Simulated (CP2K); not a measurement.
# AlP (F-43m) in CP2K: further runs, part 2 of 4

CP2K 2026.2. The steps go on from the part before.

### 3 Relaxation of cell and atoms, PBEsol+D3(BJ), collinear spin, ferromagnetic start

alp_vcrelax.inp reads:

```
&GLOBAL
  PROJECT alp_vcrelax
  RUN_TYPE CELL_OPT
  PRINT_LEVEL LOW
&END GLOBAL
&FORCE_EVAL
  METHOD QS
  STRESS_TENSOR ANALYTICAL
  &DFT
    BASIS_SET_FILE_NAME BASIS_MOLOPT_UZH
    POTENTIAL_FILE_NAME POTENTIAL_UZH
    UKS T
    MULTIPLICITY 1
    &MGRID
      CUTOFF 450
      REL_CUTOFF 60
      NGRIDS 4
    &END MGRID
    &QS
      METHOD GPW
      EPS_DEFAULT 1.0E-10
      EXTRAPOLATION USE_PREV_P
    &END QS
    &KPOINTS
      SCHEME MONKHORST-PACK 8 8 8
      GAMMA_CENTERED T
    &END KPOINTS
    &SCF
      SCF_GUESS ATOMIC
      EPS_SCF 1.0E-6
      MAX_SCF 150
      ADDED_MOS 10 10
      CHOLESKY OFF
      EPS_EIGVAL 1.0E-7
      &DIAGONALIZATION ON
        ALGORITHM STANDARD
      &END DIAGONALIZATION
      &MIXING ON
        METHOD BROYDEN_MIXING
        ALPHA 0.2
        BETA 1.5
        NBUFFER 10
      &END MIXING
      &SMEAR ON
        METHOD FERMI_DIRAC
        ELECTRONIC_TEMPERATURE [K] 580.226
      &END SMEAR
    &END SCF
    &XC
      &XC_FUNCTIONAL
        &GGA_X_PBE_SOL
        &END GGA_X_PBE_SOL
        &GGA_C_PBE_SOL
        &END GGA_C_PBE_SOL
      &END XC_FUNCTIONAL
      &VDW_POTENTIAL
        POTENTIAL_TYPE PAIR_POTENTIAL
        &PAIR_POTENTIAL
          TYPE DFTD3(BJ)
          REFERENCE_FUNCTIONAL PBEsol
          PARAMETER_FILE_NAME dftd3.dat
          R_CUTOFF 20
          D3_REFERENCE_CODE T
        &END PAIR_POTENTIAL
      &END VDW_POTENTIAL
    &END XC
    &PRINT
      &KPOINTS ON
      &END KPOINTS
      &MULLIKEN ON
        &EACH
          CELL_OPT 0
        &END EACH
        ADD_LAST NUMERIC
      &END MULLIKEN
      &MO ON
        ENERGIES T
        OCCUPATION_NUMBERS T
        &EACH
          QS_SCF 0
          CELL_OPT 0
        &END EACH
        ADD_LAST NUMERIC
      &END MO
      &LOWDIN ON
        &EACH
          CELL_OPT 0
        &END EACH
        ADD_LAST NUMERIC
      &END LOWDIN
      &HIRSHFELD ON
        SHAPE_FUNCTION DENSITY
        &EACH
          CELL_OPT 0
        &END EACH
        ADD_LAST NUMERIC
      &END HIRSHFELD
    &END PRINT
  &END DFT
  &SUBSYS
    &CELL
      A 3.8544390642 0.0000000000 0.0000000000
      B 1.9272195321 3.3380421470 0.0000000000
      C 1.9272195321 1.1126807157 3.1471363174
      PERIODIC XYZ
    &END CELL
    &COORD
      SCALED
      P   0.7500000000 0.7500000000 0.7500000000
      Al  0.0000000000 0.0000000000 0.0000000000
    &END COORD
    &KIND P
      BASIS_SET TZVP-MOLOPT-PBE-GTH-q5
      POTENTIAL GTH-PBE-q5
      MAGNETIZATION 0.5
    &END KIND
    &KIND Al
      BASIS_SET TZVP-MOLOPT-PBE-GTH-q3
      POTENTIAL GTH-PBE-q3
    &END KIND
    &PRINT
      &ATOMIC_COORDINATES ON
      &END ATOMIC_COORDINATES
      &CELL ON
      &END CELL
    &END PRINT
  &END SUBSYS
  &PRINT
    &FORCES ON
    &END FORCES
    &STRESS_TENSOR ON
    &END STRESS_TENSOR
  &END PRINT
&END FORCE_EVAL
&MOTION
  &CELL_OPT
    OPTIMIZER BFGS
    MAX_ITER 40
    MAX_FORCE [eV*angstrom^-1] 0.05
    RMS_FORCE [eV*angstrom^-1] 0.05
    MAX_DR 1.0E-2
    RMS_DR 1.0E-2
    EXTERNAL_PRESSURE [bar] 0.0
    PRESSURE_TOLERANCE [bar] 500
  &END CELL_OPT
  &PRINT
    &TRAJECTORY ON
    &END TRAJECTORY
    &CELL ON
    &END CELL
    &FORCES ON
    &END FORCES
    &STRESS ON
    &END STRESS
    &RESTART OFF
    &END RESTART
    &RESTART_HISTORY OFF
    &END RESTART_HISTORY
  &END PRINT
&END MOTION
```

Potentials or basis: POTENTIAL_UZH P GTH-PBE-q5, Al GTH-PBE-q3; TZVP-MOLOPT-PBE-GTH basis.

Started as:

```
> OMP_NUM_THREADS=1 cp2k.psmp -i alp_vcrelax.inp -o alp_vcrelax.out
```

alp_vcrelax.out:

```text

 CP2K| version string:                                       CP2K version 2026.2
 CP2K| Input file name                                           alp_vcrelax.inp

 GLOBAL| Force Environment number                                              1
 GLOBAL| Basis set file name                                    BASIS_MOLOPT_UZH
 GLOBAL| Potential file name                                       POTENTIAL_UZH
 GLOBAL| MM Potential file name                                     MM_POTENTIAL
 GLOBAL| Coordinate file name                                      __STD_INPUT__
 GLOBAL| Method name                                                        CP2K
 GLOBAL| Project name                                                alp_vcrelax
 GLOBAL| Run type                                                       CELL_OPT
 GLOBAL| FFT library                                                       FFTW3
 GLOBAL| Diagonalization library                                       ScaLAPACK
[... 7 lines left out ...]
 GLOBAL| CPU model name                                                  UNKNOWN

 CELL| Volume [angstrom^3]:                                            40.491937
 CELL| Vector a [angstrom]:       3.854     0.000     0.000   |a| =     3.854439
 CELL| Vector b [angstrom]:       1.927     3.338     0.000   |b| =     3.854439
 CELL| Vector c [angstrom]:       1.927     1.113     3.147   |c| =     3.854439
 CELL| Angle (b,c), alpha [degree]:                                    60.000000
 CELL| Angle (a,c), beta  [degree]:                                    60.000000
 CELL| Angle (a,b), gamma [degree]:                                    60.000000
 CELL| Numerically orthorhombic:                                              NO
 CELL| Periodicity                                                           XYZ

 CELL_REF| Volume [angstrom^3]:                                        40.491937
 CELL_REF| Vector a [angstrom     3.854     0.000     0.000   |a| =     3.854439
 CELL_REF| Vector b [angstrom     1.927     3.338     0.000   |b| =     3.854439
 CELL_REF| Vector c [angstrom     1.927     1.113     3.147   |c| =     3.854439
 CELL_REF| Angle (b,c), alpha [degree]:                                60.000000
 CELL_REF| Angle (a,c), beta  [degree]:                                60.000000
 CELL_REF| Angle (a,b), gamma [degree]:                                60.000000
 CELL_REF| Numerically orthorhombic:                                          NO
 CELL_REF| Periodicity                                                       XYZ
[... 10 lines left out ...]

  Total number of            - Atomic kinds:                                   2
                             - Atoms:                                          2
                             - Shell sets:                                     2
                             - Shells:                                        14
                             - Primitive Cartesian functions:                  8
                             - Cartesian basis functions:                     36
                             - Spherical basis functions:                     34

  Maximum angular momentum of- Orbital basis functions:                        2
                             - Local part of the GTH pseudopotential:          0
                             - Non-local part of the GTH pseudopotential:      2

 MODULE QUICKSTEP: ATOMIC COORDINATES IN ANGSTROM

   Atom Kind Element         X             Y             Z       Z(eff)     Mass
      1    1 P    15      5.781659      3.338042      2.360352   5.0000  30.9738
      2    2 Al   13      0.000000      0.000000      0.000000   3.0000  26.9815

 SCF PARAMETERS         Density guess:                                    ATOMIC
                        --------------------------------------------------------
[... 399 lines left out ...]
 OPT| Step number                                                              2
 OPT| Optimization method                                                   BFGS
 OPT| Total energy [hartree]                                       -8.7073188474
 OPT| Internal pressure [bar]                                      88.6432652946
 OPT| Effective energy change [hartree]                            -0.0000014878
 OPT| Predicted energy change [hartree]                            -0.0000014861
 OPT| Scaling factor                                                0.0000000000
 OPT| Step size                                                     0.0043160987
 OPT| Trust radius                                                  0.4724315332
 OPT| Decrease in energy                                                     YES
 OPT|
 OPT| Maximum step size                                             0.0043160987
 OPT| Convergence limit for maximum step size                       0.0100000000
 OPT| Maximum step size is converged                                         YES
 OPT|
 OPT| RMS step size                                                 0.0019983817
 OPT| Convergence limit for RMS step size                           0.0100000000
 OPT| RMS step size is converged                                             YES
 OPT|
 OPT| Maximum gradient                                              0.0000496320
 OPT| Convergence limit for maximum gradient                        0.0009723453
 OPT| Maximum gradient is converged                                          YES
 OPT|
 OPT| RMS gradient                                                  0.0000315751
 OPT| Convergence limit for RMS gradient                            0.0009723453
 OPT| RMS gradient is converged                                              YES
 OPT|
 OPT| Pressure deviation [bar]                                     88.6432652946
 OPT| Pressure tolerance [bar]                                    500.0000000000
 OPT| Pressure is converged                                                  YES
 OPT| **************************************************************************

 *******************************************************************************
 ***                    GEOMETRY OPTIMIZATION COMPLETED                      ***
 *******************************************************************************

 write_final_structure: Optimization converged, writing XYZ file gladly:
  alp_vcrelax-FINAL-1_2.xyz

 write_final_structure: Optimization converged, writing CIF file gladly:
  alp_vcrelax-FINAL-1_2.cif

 write_final_structure: Done!

                    Reevaluating energy at the minimum

 CELL| Volume [angstrom^3]:                                            40.572305
 CELL| Vector a [angstrom]:       3.856     0.000     0.000   |a| =     3.856445
 CELL| Vector b [angstrom]:       1.927     3.340     0.000   |b| =     3.856439
 CELL| Vector c [angstrom]:       1.927     1.113     3.150   |c| =     3.856440
 CELL| Angle (b,c), alpha [degree]:                                    60.022444
 CELL| Angle (a,c), beta  [degree]:                                    60.016889
 CELL| Angle (a,b), gamma [degree]:                                    60.016883
 CELL| Numerically orthorhombic:                                              NO
 CELL| Periodicity                                                           XYZ
[... 318 lines left out ...]
 MO|      4               0.104224               2.836080               1.000000
 MO|      5               0.267611               7.282064               0.000000
 MO|      6               0.386113              10.506657               0.000000
 MO|      7               0.410592              11.172779               0.000000
 MO|      8               0.444392              12.092510               0.000000
 MO|      9               0.524986              14.285605               0.000000
 MO|     10               0.541198              14.726754               0.000000
 MO|     11               0.763460              20.774791               0.000000
 MO|     12               0.800122              21.772422               0.000000
 MO|     13               0.819296              22.294190               0.000000
 MO|     14               0.865361              23.547682               0.000000
 MO| Sum:                                                               4.000000
 MO| E(Fermi):            0.179528 a.u.          4.885204 eV
 MO| Band gap:            0.163387 a.u.          4.445984 eV

 [... the levels of further k-points ...]

  Integrated spin density:                                         -0.0000000000
  Integrated absolute spin density:                                 0.0000000002

 !-----------------------------------------------------------------------------!
                     Mulliken Population Analysis

 #  Atom  Element  Kind  Atomic population (alpha,beta) Net charge  Spin moment
       1     P        1         2.771909     2.771909    -0.543819     0.000000
       2     Al       2         1.228091     1.228091     0.543819    -0.000000
 # Total charge and spin        4.000000     4.000000     0.000000    -0.000000

 !-----------------------------------------------------------------------------!

 !-----------------------------------------------------------------------------!
                           Hirshfeld Charges

  #Atom  Element  Kind  Ref Charge     Population       Spin moment  Net charge
      1       P      1       5.000    2.593   2.593            0.000     -0.187
      2       Al     2       3.000    1.407   1.407           -0.000      0.187

  Total Charge                                                           -0.000
 !-----------------------------------------------------------------------------!

 LOWDIN POPULATION ANALYSIS

 #  Atom  Element  Kind  Atomic population (alpha,beta) Net charge  Spin moment
       1     P        1         2.611491     2.611491    -0.222981     0.000000
       2     Al       2         1.388509     1.388509     0.222981    -0.000000
 # Total charge and spin        4.000000     4.000000     0.000000     0.000000

 ENERGY| Total FORCE_EVAL ( QS ) energy [hartree]             -8.707318847443011
```

Run time: 2 min. Hardware: 1 thread of Arm Neoverse V2, shared host; peak memory 0.44 GiB.

Results:

* Free energy: -236.9382 eV
* Relaxed volume: 20.29 Å³/atom
* Relaxed cell: a = 3.856 Å, b = 3.856 Å, c = 3.856 Å, α = 60.02°, β = 60.02°, γ = 60.02°
* Space group after relaxing (to 0.05 Å): F-43m (No. 216)
* Pressure after relaxing: 0.0 GPa
* Band gap on the k mesh: 1.47 eV, indirect (least direct gap 3.23 eV)
* Net moment: 0.00 μB per cell
* Absolute moment: 0.00 μB per cell
* Mulliken charges: P -0.54; Al +0.54 e
* Hirshfeld charges: P -0.19; Al +0.19 e

Final structure:
```xyz
2
Lattice="3.8564 0.0000 0.0000 1.9272 3.3403 0.0000 1.9272 1.1127 3.1496" Properties=species:S:1:pos:R:3 pbc="T T T"
P     5.7832    3.3398    2.3622
Al    0.0000    0.0000    0.0000
```

Levels at points of the mesh, in eV from the valence-band top:
Spin up:
| k point | band 2 | band 3 | band 4 | band 5 | band 6 | band 7 |
| --- | --- | --- | --- | --- | --- | --- |
| (0.00, 0.00, 0.00) | 0.00 | 0.00 | 0.00 | 3.23 | 4.55 | 4.55 |
| (0.00, 0.00, 0.50) | -5.63 | -0.77 | -0.77 | 2.78 | 5.04 | 5.05 |
| (0.00, 0.50, 0.00) | -5.63 | -0.77 | -0.77 | 2.78 | 5.04 | 5.05 |
| (0.00, 0.50, 0.50) | -5.38 | -2.14 | -2.14 | 1.47 | 2.51 | 11.12 |
| (0.50, 0.00, 0.00) | -5.63 | -0.77 | -0.77 | 2.78 | 5.04 | 5.05 |
| (0.50, 0.00, 0.50) | -5.38 | -2.14 | -2.14 | 1.47 | 2.51 | 11.12 |
| (0.50, 0.50, 0.00) | -5.38 | -2.14 | -2.14 | 1.47 | 2.51 | 11.12 |
| (0.50, 0.50, 0.50) | -5.63 | -0.78 | -0.77 | 2.78 | 5.04 | 5.04 |
Spin down:
| k point | band 1 | band 2 | band 3 | band 4 | band 5 | band 6 | band 7 | band 8 |
| --- | --- | --- | --- | --- | --- | --- | --- | --- |
| (0.00, 0.00, 0.00) | -11.57 | 0.00 | 0.00 | 0.00 | 3.23 | 4.55 | 4.55 | 4.56 |
| (0.00, 0.00, 0.50) | -9.86 | -5.63 | -0.77 | -0.77 | 2.78 | 5.04 | 5.05 | 9.51 |
| (0.00, 0.50, 0.00) | -9.86 | -5.63 | -0.77 | -0.77 | 2.78 | 5.04 | 5.05 | 9.51 |
| (0.00, 0.50, 0.50) | -9.19 | -5.38 | -2.14 | -2.14 | 1.47 | 2.51 | 11.12 | 11.13 |
| (0.50, 0.00, 0.00) | -9.86 | -5.63 | -0.77 | -0.77 | 2.78 | 5.04 | 5.05 | 9.51 |
| (0.50, 0.00, 0.50) | -9.19 | -5.38 | -2.14 | -2.14 | 1.47 | 2.51 | 11.12 | 11.13 |
| (0.50, 0.50, 0.00) | -9.19 | -5.38 | -2.14 | -2.14 | 1.47 | 2.51 | 11.12 | 11.13 |
| (0.50, 0.50, 0.50) | -9.86 | -5.63 | -0.78 | -0.77 | 2.78 | 5.04 | 5.04 | 9.51 |

Caveat: Mulliken charges move with the basis; the printed path begins after the first move; the potentials were made for another functional, which shifts forces and pressure; the basis of atomic orbitals isn't converged, which shifts pressures, moduli and gaps.

(Continued in part 3 of 4.)
